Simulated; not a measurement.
# Ti2AlN: properties at the relaxed cell, part 3 of 3

Aim: for Ti2AlN, relax it again with other functionals.

DFT PBE, scalar-relativistic, plane waves, PAW. Earlier steps stand in the parts before. Steps at another level of theory say so in their titles or inputs.

### 4 The cell under LDA

The input, input.yaml:

```yaml
crystal:
  lattice:
    - [2.9941084061, 0.0, 0.0]
    - [-1.497054203, 2.5929739414, 0.0]
    - [0.0, 0.0, 13.6371192436]
  atoms:
    - { symbol: Ti, position: [0.3333333333, 0.6666666667, 0.0852471625] }
    - { symbol: Ti, position: [0.6666666667, 0.3333333333, 0.5852471625] }
    - { symbol: Ti, position: [0.6666666667, 0.3333333333, 0.9147528375] }
    - { symbol: Ti, position: [0.3333333333, 0.6666666667, 0.4147528375] }
    - { symbol: Al, position: [0.3333333333, 0.6666666667, 0.75] }
    - { symbol: Al, position: [0.6666666667, 0.3333333333, 0.25] }
    - { symbol: "N", position: [0.0, 0.0, 0.0] }
    - { symbol: "N", position: [0.0, 0.0, 0.5] }
basis:
  ecutwfc: 420
kpoints:
  mp_grid: { grid: [15, 15, 4] }
hamiltonian:
  xc: lda
scf:
  occupations: { method: gaussian, width: 0.1 }
output:
  forces: true
  stress: true
  eigenvalues: true
relax:
  adjacent_minimum: "off"
  f_tol: 0.005
  max_steps: 50
  cell: { stress_tol: 0.05 }
```

Launch:

```console
$ dft run input.yaml --threads 2 --pin off --max-ram 5120MiB --backend cpu --events-out ev --progress --plain --runs-dir out
```

Log:

```text
Warning: RAYON_NUM_THREADS=2 ignored (pool sized by the plan → 2); use --threads N
Engine: dft, x86_64-unknown-linux-gnu
Pseudopotentials: kind: paw
Pseudopotential: Ti, paw, valence charge 12, recommended cutoff 420 eV (normal), Ti.paw
Pseudopotential: Al, paw, valence charge 3, recommended cutoff 420 eV (normal), Al.paw
Pseudopotential: N, paw, valence charge 5, recommended cutoff 420 eV (normal), N.paw
Functional definition: SPW92
  exchange = slater_x
  correlation = pw_c
Crystal: 8 atoms, lattice volume = 105.874 Å³
Basis set: ecut = 420 eV, 2013 PW (Γ)
Bands: 40, of which v1, the nominal top of the filled ones, is band 32 counted from 1 (31 counted from 0)
Symmetry: 24 space group operations
Space group: P63/mmc (ITA 194), of the structure as read, at distance tolerance 4.7e-5 Å
k-points: 81 of 900
Non-local potential: Ti, projectors of the file, l = 0: 3, l = 1: 2, l = 2: 3, l = 3: 1
Non-local potential: Al, projectors of the file, l = 0: 2, l = 1: 2, l = 2: 1
Non-local potential: N, projectors of the file, l = 0: 2, l = 1: 2, l = 2: 1
PAW form: soft (Blöchl's): semilocal exchange-correlation on the pseudo side does not see the compensation charge
PAW frozen core: Ti, regenerated for the run's functional, and the local potential with it (the file was generated under x = pbe(κ = 0.804, μ = 0.2195149727645171), c = pbe(β = 0.06672455060314922))
PAW frozen core: Al, regenerated for the run's functional, and the local potential with it (the file was generated under x = pbe(κ = 0.804, μ = 0.2195149727645171), c = pbe(β = 0.06672455060314922))
PAW frozen core: N, regenerated for the run's functional, and the local potential with it (the file was generated under x = pbe(κ = 0.804, μ = 0.2195149727645171), c = pbe(β = 0.06672455060314922))
PAW one-centre angular grid: Ti, 590 points (default); XC on 64 Gauss nodes
PAW one-centre angular grid: Al, 110 points (default); XC on 64 Gauss nodes
PAW one-centre angular grid: N, 110 points (default); XC on 64 Gauss nodes
Initial density: superposition of atomic densities (neutral atoms: chi_scale 0, normalization atom), corrected by the library's trained network
Initial wavefunctions: pseudopotential atomic-orbital guess
Functional: x = slater, c = lda
SCF iter   1: F=—  HF=-11585.256450 eV  |F-HF|=—  |Δ(HF+E_count)|=         —  Δρ=8.12e-3  dr2=1.01e-1  ethr=1.77e-3  ⟨swp⟩=5.3  Hψ=13039  notcnv=0
preconditioner: auto → Kerker (q_TF=auto, 2.509 Å⁻¹)  [metal: Δε(μ)=0.014 eV  Ē_g=6.483 eV  σ=0.100 eV  W_gap=0.08  n_scr=28 (ndim 8)  ℏωp=20.4 eV  f_vac=0.000  D(μ)=3.61/eV (n_scr^D=28)]
SCF iter   2: F=—  HF=-11585.242462 eV  |F-HF|=—  |Δ(HF+E_count)|=   1.40e-2  Δρ=3.76e-3  dr2=2.48e-2  ethr=1.59e-4  ⟨swp⟩=2.0  Hψ=4401  notcnv=0  defer=196
SCF iter   3: F=—  HF=-11585.238905 eV  |F-HF|=—  |Δ(HF+E_count)|=   3.56e-3  Δρ=8.74e-4  dr2=1.40e-3  ethr=3.87e-5  ⟨swp⟩=2.0  Hψ=3661  notcnv=0  defer=196
SCF iter   4: F=—  HF=-11585.238581 eV  |F-HF|=—  |Δ(HF+E_count)|=   3.24e-4  Δρ=3.11e-4  dr2=1.55e-4  ethr=2.19e-6  ⟨swp⟩=2.0  Hψ=4092  notcnv=0  defer=196
SCF iter   5: F=—  HF=-11585.238541 eV  |F-HF|=—  |Δ(HF+E_count)|=   3.99e-5  Δρ=1.12e-4  dr2=1.40e-5  ethr=2.43e-7  ⟨swp⟩=2.0  Hψ=4292  notcnv=0  defer=196
SCF iter   6: F=—  HF=-11585.238535 eV  |F-HF|=—  |Δ(HF+E_count)|=   6.10e-6  Δρ=2.41e-5  dr2=6.26e-7  ethr=2.18e-8  ⟨swp⟩=2.0  Hψ=4291  notcnv=0  defer=196
SCF iter   7: F=-11585.238535 eV  HF=-11585.238535 eV  |F-HF|=8.71e-9  |Δ(HF+E_count)|=   3.58e-8  Δρ=3.82e-6  dr2=1.41e-8  ethr=1.56e-10  ⟨swp⟩=10.2  Hψ=13066  notcnv=0
SCF 1 converged in 7 iterations: F = -11585.238535 eV  dr2 = 1.41e-8
relax step   1: F+E_penalty+E_count = -11585.23853453 eV  Δ(F+E_penalty+E_count) = +0.000e0 eV  max|allowed force component| = 5.332e-1 eV/Å  Δτ_max = 0.0000 Å  P = -9.449 GPa  Ω = 105.874 Å³  (7 SCF iters, dr2 threshold 1.00e-7 eV, accepted)
Crystal: 8 atoms, lattice volume = 98.521 Å³
Basis set: ecut = 420 eV, 1905 PW (Γ)
Initial density: handed on by an earlier stage of this run
Initial wavefunctions: those handed on with the density
iter 1 solved again at ethr=2.71e-4 eV; its pass at ethr=3.10e-3 eV (dr2=1.73e-1 eV) is discarded
SCF iter   1: F=—  HF=-11585.398915 eV  |F-HF|=—  |Δ(HF+E_count)|=         —  Δρ=7.43e-3  dr2=1.73e-1  ethr=2.71e-4  ⟨swp⟩=1.0  Hψ=18851  notcnv=0
preconditioner: auto → Kerker (q_TF=auto, 2.539 Å⁻¹)  [metal: Δε(μ)=0.014 eV  Ē_g=6.751 eV  σ=0.100 eV  W_gap=0.08  n_scr=28 (ndim 8)  ℏωp=21.2 eV  f_vac=0.000  D(μ)=3.82/eV (n_scr^D=28)]
SCF iter   2: F=—  HF=-11585.376575 eV  |F-HF|=—  |Δ(HF+E_count)|=   2.23e-2  Δρ=3.23e-3  dr2=5.44e-2  ethr=2.71e-4  ⟨swp⟩=1.9  Hψ=3911  notcnv=0
SCF iter   3: F=—  HF=-11585.368233 eV  |F-HF|=—  |Δ(HF+E_count)|=   8.34e-3  Δρ=1.34e-3  dr2=6.99e-3  ethr=8.49e-5  ⟨swp⟩=2.0  Hψ=3573  notcnv=0
SCF iter   4: F=—  HF=-11585.366827 eV  |F-HF|=—  |Δ(HF+E_count)|=   1.41e-3  Δρ=4.06e-4  dr2=3.91e-4  ethr=1.09e-5  ⟨swp⟩=2.0  Hψ=4164  notcnv=0
SCF iter   5: F=—  HF=-11585.366727 eV  |F-HF|=—  |Δ(HF+E_count)|=   1.00e-4  Δρ=1.14e-4  dr2=8.88e-6  ethr=6.12e-7  ⟨swp⟩=2.0  Hψ=4411  notcnv=0
SCF iter   6: F=—  HF=-11585.366727 eV  |F-HF|=—  |Δ(HF+E_count)|=   5.74e-7  Δρ=3.61e-5  dr2=1.23e-6  ethr=1.25e-9  ⟨swp⟩=7.7  Hψ=14229  notcnv=0
SCF iter   7: F=-11585.366726 eV  HF=-11585.366726 eV  |F-HF|=1.98e-8  |Δ(HF+E_count)|=   1.77e-7  Δρ=6.35e-6  dr2=3.69e-8  ethr=1.25e-9  ⟨swp⟩=5.3  Hψ=11871  notcnv=0
SCF 2 converged in 7 iterations: F = -11585.366726 eV  dr2 = 3.69e-8
relax step   2: F+E_penalty+E_count = -11585.36672634 eV  Δ(F+E_penalty+E_count) = -1.282e-1 eV  max|allowed force component| = 5.827e-1 eV/Å  Δτ_max = 0.0288 Å  P = +2.363 GPa  Ω = 98.521 Å³  energy of the carried Pulay correction = +1.217e-2 eV  (7 SCF iters, dr2 threshold 8.00e-7 eV, accepted)
Crystal: 8 atoms, lattice volume = 100.709 Å³
Basis set: ecut = 420 eV, 1917 PW (Γ)
iter 1 solved again at ethr=3.02e-4 eV; its pass at ethr=3.10e-3 eV (dr2=1.93e-1 eV) is discarded
SCF iter   1: F=—  HF=-11585.446228 eV  |F-HF|=—  |Δ(HF+E_count)|=         —  Δρ=5.92e-3  dr2=1.95e-1  ethr=3.02e-4  ⟨swp⟩=1.0  Hψ=16296  notcnv=0
preconditioner: auto → Kerker (q_TF=auto, 2.530 Å⁻¹)  [metal: Δε(μ)=0.030 eV  Ē_g=6.704 eV  σ=0.100 eV  W_gap=0.17  n_scr=28 (ndim 8)  ℏωp=20.9 eV  f_vac=0.000  D(μ)=3.06/eV (n_scr^D=10)]
SCF iter   2: F=—  HF=-11585.426725 eV  |F-HF|=—  |Δ(HF+E_count)|=   1.95e-2  Δρ=3.08e-3  dr2=7.09e-2  ethr=3.02e-4  ⟨swp⟩=1.5  Hψ=3318  notcnv=0
SCF iter   3: F=—  HF=-11585.415505 eV  |F-HF|=—  |Δ(HF+E_count)|=   1.12e-2  Δρ=7.94e-4  dr2=4.68e-3  ethr=1.11e-4  ⟨swp⟩=2.0  Hψ=3691  notcnv=0
SCF iter   4: F=—  HF=-11585.414591 eV  |F-HF|=—  |Δ(HF+E_count)|=   9.14e-4  Δρ=3.04e-4  dr2=1.19e-4  ethr=7.31e-6  ⟨swp⟩=2.0  Hψ=4007  notcnv=0
SCF iter   5: F=—  HF=-11585.414568 eV  |F-HF|=—  |Δ(HF+E_count)|=   2.27e-5  Δρ=1.51e-4  dr2=1.95e-5  ethr=1.86e-7  ⟨swp⟩=2.2  Hψ=4938  notcnv=0
SCF iter   6: F=-11585.414565 eV  HF=-11585.414565 eV  |F-HF|=7.74e-8  |Δ(HF+E_count)|=   3.32e-6  Δρ=2.89e-5  dr2=5.45e-7  ethr=1.25e-9  ⟨swp⟩=7.0  Hψ=15038  notcnv=0
SCF 3 converged in 6 iterations: F = -11585.414565 eV  dr2 = 5.45e-7
relax step   3: F+E_penalty+E_count = -11585.41456451 eV  Δ(F+E_penalty+E_count) = -4.784e-2 eV  max|allowed force component| = 3.182e-2 eV/Å  Δτ_max = 0.0314 Å  P = -0.369 GPa  Ω = 100.709 Å³  energy of the carried Pulay correction = +8.461e-3 eV  (6 SCF iters, dr2 threshold 8.00e-7 eV, accepted)
[... 12 lines left out ...]
relax step   4: F+E_penalty+E_count = -11585.41510621 eV  Δ(F+E_penalty+E_count) = -5.417e-4 eV  max|allowed force component| = 5.645e-5 eV/Å  Δτ_max = 0.0008 Å  P = -0.010 GPa  Ω = 100.549 Å³  energy of the carried Pulay correction = +8.730e-3 eV  (6 SCF iters, dr2 threshold 4.57e-7 eV, accepted)
[... 10 lines left out ...]
relax step   5: F+E_penalty+E_count = -11585.40830355 eV  Δ(F+E_penalty+E_count) = +6.803e-3 eV  max|allowed force component| = 1.820e-4 eV/Å  Δτ_max = 0.0000 Å  P = -0.121 GPa  Ω = 100.549 Å³  stress off target by 1.30e-1 GPa  SCF on the basis re-selected at this cell (its energy is not comparable with the rows above)  (6 SCF iters)
[... 12 lines left out ...]
relax step   6: F+E_penalty+E_count = -11585.40844650 eV  Δ(F+E_penalty+E_count) = -1.430e-4 eV  max|allowed force component| = 6.161e-4 eV/Å  Δτ_max = 0.0003 Å  P = -0.001 GPa  Ω = 100.480 Å³  energy of the carried Pulay correction = +1.168e-4 eV  (6 SCF iters, dr2 threshold 4.23e-8 eV, accepted)
iter 1 solved again at ethr=1.21e-7 eV; its pass at ethr=3.10e-3 eV (dr2=7.72e-5 eV) is discarded
SCF iter   1: F=—  HF=-11585.408324 eV  |F-HF|=—  |Δ(HF+E_count)|=         —  Δρ=2.87e-6  dr2=1.33e-9  ethr=1.21e-7  ⟨swp⟩=3.8  Hψ=20635  notcnv=0
eigensolver tolerance schedule: the retry pair's looser diagonalisation over-reported the residual by 57933.58 of it (diagonalisation noise at an unbounded share of the residual, at the tolerance the schedule requests for it); recorded, not acted on — ethr = c·dr2/N_el stays at c = 1.0e-1
preconditioner: auto → Kerker (q_TF=auto, 2.531 Å⁻¹)  [metal: Δε(μ)=0.010 eV  Ē_g=6.709 eV  σ=0.100 eV  W_gap=0.06  n_scr=28 (ndim 8)  ℏωp=21.0 eV  f_vac=0.000  D(μ)=3.21/eV (n_scr^D=10)]
SCF iter   2: F=—  HF=-11585.408327 eV  |F-HF|=—  |Δ(HF+E_count)|=   3.87e-6  Δρ=1.50e-6  dr2=3.82e-10  ethr=2.08e-12  ⟨swp⟩=3.6  Hψ=7078  notcnv=0
iter 3 did not close the SCF: its close was put off for the readings that it lacked (scf_convergence_deferred on its scf_iter line)
SCF iter   3: F=-11585.408327 eV  HF=-11585.408327 eV  |F-HF|=0.00e0  |Δ(HF+E_count)|=  1.31e-10  Δρ=4.12e-7  dr2=4.99e-11  ethr=1.00e-12  ⟨swp⟩=2.0  Hψ=4193  notcnv=0
iter 4 did not close the SCF: its close was put off for the readings that it lacked (scf_convergence_deferred on its scf_iter line)
SCF iter   4: F=-11585.408327 eV  HF=-11585.408327 eV  |F-HF|=3.64e-12  |Δ(HF+E_count)|=  1.27e-11  Δρ=8.86e-8  dr2=2.92e-12  ethr=1.00e-12  ⟨swp⟩=1.0  Hψ=3240  notcnv=0
iter 5 did not close the SCF: its close was put off for the readings that it lacked (scf_convergence_deferred on its scf_iter line)
SCF iter   5: F=-11585.408327 eV  HF=-11585.408327 eV  |F-HF|=3.64e-12  |Δ(HF+E_count)|=  5.46e-12  Δρ=1.92e-8  dr2=3.45e-13  ethr=1.00e-12  ⟨swp⟩=1.0  Hψ=3240  notcnv=0
iter 6 did not close the SCF: its close was put off for the readings that it lacked (scf_convergence_deferred on its scf_iter line)
SCF iter   6: F=-11585.408327 eV  HF=-11585.408327 eV  |F-HF|=0.00e0  |Δ(HF+E_count)|=  3.64e-12  Δρ=9.03e-9  dr2=1.03e-13  ethr=1.00e-12  ⟨swp⟩=1.0  Hψ=3240  notcnv=0
SCF iter   7: F=-11585.408327 eV  HF=-11585.408327 eV  |F-HF|=1.82e-12  |Δ(HF+E_count)|=  1.82e-12  Δρ=2.09e-9  dr2=1.41e-14  ethr=1.00e-12  ⟨swp⟩=2.1  Hψ=7406  notcnv=0
SCF 7 converged in 7 iterations: F = -11585.408327 eV  dr2 = 1.41e-14
relax step   7: F+E_penalty+E_count = -11585.40832748 eV  Δ(F+E_penalty+E_count) = +1.190e-4 eV  max|allowed force component| = 6.244e-4 eV/Å  Δτ_max = 0.0000 Å  P = -0.003 GPa  Ω = 100.480 Å³  stress off target by 8.88e-3 GPa  SCF on the basis re-selected at this cell (its energy is not comparable with the rows above)  (7 SCF iters)
basis re-selected at this cell: Δ(F+E_penalty+E_count) = +1.190e-4 eV, ΔP = -0.001 GPa vs the last step (what re-selecting the basis moved, of the pressure what is left beyond the Pulay correction that the steps carried, after the strain that the cell walked since its last selection, with what the two solves' SCF thresholds leave and, on support functions, any second-order correction that the steps lacked; it is no measure of the basis error at this ecutwfc). This SCF's stress stands 8.88e-3 GPa from its target on what of the cell is left free (relax.cell.stress_tol is 5.00e-2 GPa) and its largest allowed force component is 6.24e-4 eV/Å (relax.f_tol is 5.00e-3 eV/Å): within both
SCF converged after 7 iterations
Free energy (F): -11585.408327 eV
Harris-Foulkes:  -11585.408327 eV  (|F-HF|=1.82e-12)
Internal energy: -11585.392254 eV  (E = F + TS)
E sigma→0 (E₀):  -11585.400291 eV
Entropy (-TS):   -0.016073 eV (-2.009 meV/atom)
Fermi energy:    13.150815 eV
--- Per-component energies (eV) ---
  E_band       = -560.309113
  E_kinetic    = 1413.028263
  E_local      = -5811.131375  (includes V_loc(G=0)·N_el)
  E_nonlocal   = 159.760989
  E_hartree    = 2560.335346
  E_xc         = -592.546437
  E_vxc        = -708.015077  (∫ρ·V_xc dr)
  E_paw        = -5118.964426  (= ΣΔE_a)
  E_vpaw       = -734.623192  (= ΣTr[D̂ρ^β])
  E_aug_tail   = 0.000578  (compensation charges beyond the density's cutoff)
  E_ewald      = -4197.450515
  E_core_change = 1.575322  (= ΣΔE_core)
  E_smearing   = -0.016073  (= −TS)
  E_closure    = -0.000000  (closes the sum)
  Σ components = -11585.408327   (vs F -11585.408327, Δ=0.00e0)
--- Forces (eV/Å), atoms counted from 1 ---
  atom   1  Ti     0.00000000     0.00000000    -0.00062441
  atom   2  Ti    -0.00000000    -0.00000000    -0.00062441
  atom   3  Ti    -0.00000000    -0.00000000     0.00062441
  atom   4  Ti     0.00000000     0.00000000     0.00062441
  atom   5  Al     0.00000000     0.00000000     0.00000000
  atom   6  Al     0.00000000    -0.00000000     0.00000000
  atom   7  N     -0.00000000    -0.00000000    -0.00000000
  atom   8  N      0.00000000    -0.00000000     0.00000000
  max |Σ_I F_I| component: 1.11e-16 eV/Å
--- Stress (GPa, compression-positive) ---
        0.000685      -0.000000       0.000000
       -0.000000       0.000685       0.000000
        0.000000       0.000000      -0.008880
  P = ⅓ Tr σ = -0.0025 GPa (-0.025 kbar)
--- Band table (eV; the first three rows and the last of 81) ---
  k-point 0: bands = ["-43.1539", "-43.1538", "-43.0538", "-43.0537", "-20.0829", "-20.0791", "-19.5341", "-19.5298", "-19.4589", "-19.4589", "-19.4588", "-19.4588", "-19.4060", "-19.4060", "-19.4059", "-19.4059", "-2.5485", "-2.5339", "4.5246", "4.9114", "6.2422", "7.0122", "8.6160", "8.6160", "8.6169", "8.6169", "10.0425", "11.0769", "12.6474", "13.1599", "13.5824", "13.5824", "13.6007", "13.6007", "14.6553", "14.6553", "14.7018", "14.7018", "15.3566", "15.3566"]
  k-point 1: bands = ["-43.1539", "-43.1538", "-43.0538", "-43.0537", "-20.0823", "-20.0796", "-19.5335", "-19.5304", "-19.4589", "-19.4589", "-19.4588", "-19.4588", "-19.4060", "-19.4060", "-19.4059", "-19.4059", "-2.5464", "-2.5360", "4.5688", "4.8365", "6.3634", "6.8996", "8.6160", "8.6160", "8.6168", "8.6168", "10.1831", "10.8989", "12.7590", "13.1083", "13.5850", "13.5850", "13.5980", "13.5980", "14.6618", "14.6618", "14.6946", "14.6946", "15.3644", "15.3644"]
  k-point 2: bands = ["-43.1538", "-43.1538", "-43.0537", "-43.0537", "-20.0810", "-20.0810", "-19.5319", "-19.5319", "-19.4589", "-19.4589", "-19.4589", "-19.4589", "-19.4060", "-19.4060", "-19.4060", "-19.4060", "-2.5412", "-2.5412", "4.6887", "4.6887", "6.6349", "6.6349", "8.6163", "8.6163", "8.6163", "8.6163", "10.5254", "10.5254", "12.9603", "12.9603", "13.5915", "13.5915", "13.5915", "13.5915", "14.6778", "14.6778", "14.6778", "14.6778", "15.3828", "15.3828"]
  k-point 80: bands = ["-43.0097", "-43.0097", "-43.0096", "-43.0096", "-19.9741", "-19.9741", "-19.9007", "-19.9007", "-19.9004", "-19.9004", "-19.7360", "-19.7360", "-19.5679", "-19.5679", "-19.5667", "-19.5667", "-1.6743", "-1.6743", "7.2466", "7.2466", "7.2636", "7.2636", "8.2651", "8.2651", "10.6456", "10.6456", "10.9761", "10.9761", "11.5070", "11.5070", "12.0217", "12.0217", "12.9021", "12.9021", "14.3145", "14.3145", "15.2472", "15.2472", "15.2981", "15.2981"]
--- Relaxed structure (5 steps of the walk, 5 accepted, 2 SCFs on fresh bases) ---
  F+E_penalty+E_count = -11585.40832748 eV   max|allowed force component| = 6.244e-4 eV/Å   (the final SCF, on the basis selected at the relaxed cell)
  cell:  # Å, volume = 100.4800 Å³
    - [2.942109548676124, -2.8366116802320418e-11, 0.0]
    - [-1.471054774313496, 2.547941609884476, 0.0]
    - [0.0, 0.0, 13.403899016305408]
  atoms:
    - { symbol: Ti, position: [0.3333333333333333, 0.6666666666666666, 0.08502527847777853] }
    - { symbol: Ti, position: [0.6666666666666666, 0.33333333333333337, 0.5850252784777785] }
    - { symbol: Ti, position: [0.6666666666666666, 0.33333333333333337, 0.9149747215222214] }
    - { symbol: Ti, position: [0.3333333333333333, 0.6666666666666666, 0.4149747215222214] }
    - { symbol: Al, position: [0.3333333333333333, 0.6666666666666666, 0.7500000000000001] }
    - { symbol: Al, position: [0.6666666666666666, 0.33333333333333337, 0.25] }
    - { symbol: N, position: [2.9112560959911197e-34, -2.011613067887662e-35, -9.540450470088791e-20] }
    - { symbol: N, position: [2.3190998906970943e-34, -1.4390770410795165e-34, 0.5] }
```

Wall time 81 s (2 threads of Intel Xeon at 2.70GHz, shared host); peak memory 0.61 GiB.

The steps of the relaxation:

| step | energy from step 1 (eV/cell) | largest force component (eV/Å) | pressure (GPa) | volume (Å³) |
| --- | --- | --- | --- | --- |
| 1 | 0.0000 | 0.5332 | -9.45 | 105.87 |
| 2 | -0.1282 | 0.5827 | 2.36 | 98.52 |
| 3 | -0.1760 | 0.0318 | -0.37 | 100.71 |
| 4 | -0.1766 | 0.0001 | -0.01 | 100.55 |
| 5 | -0.1698 | 0.0002 | -0.12 | 100.55 |
| 6 | -0.1699 | 0.0006 | 0.00 | 100.48 |
| 7 | -0.1698 | 0.0006 | 0.00 | 100.48 |

Step 1 is the start. Steps 5, 7 each repeat the geometry before them on a plane-wave basis chosen anew, so the energy can jump there without any move.

|  | before | after | change |
| --- | --- | --- | --- |
| a (Å) | 2.994 | 2.942 | -1.7 % |
| b (Å) | 2.994 | 2.942 | -1.7 % |
| c (Å) | 13.637 | 13.404 | -1.7 % |
| volume (Å³/atom) | 13.23 | 12.56 | -5.1 % |
| shortest distance (Å) | 2.083 | 2.046 | -1.8 % |
| space group (0.01 Å) | P6_3/mmc | P6_3/mmc | same |

The run keeps the 24 symmetry operations of the start, so it could not have lowered the symmetry.

### 5 One structure, several functionals

Lengths are those of the vectors of the cell that was run.

```tsv
functional	a (Å)	b (Å)	c (Å)	volume (Å³/atom)	against the listed cell	gap on the mesh (eV)
PBE	2.994	2.994	13.637	13.23	+1.0 %	0.00
PBEsol	2.965	2.965	13.530	12.87	-1.7 %	0.00
PBE+D3(BJ)	2.958	2.958	13.475	12.76	-2.6 %	0.00
LDA	2.942	2.942	13.404	12.56	-4.1 %	0.00
```

### 6 Conclusions

The summary covers parts 1 to 3.

The volumes rise in the order LDA, PBE+D3(BJ), PBEsol, PBE, over 5.4 %.
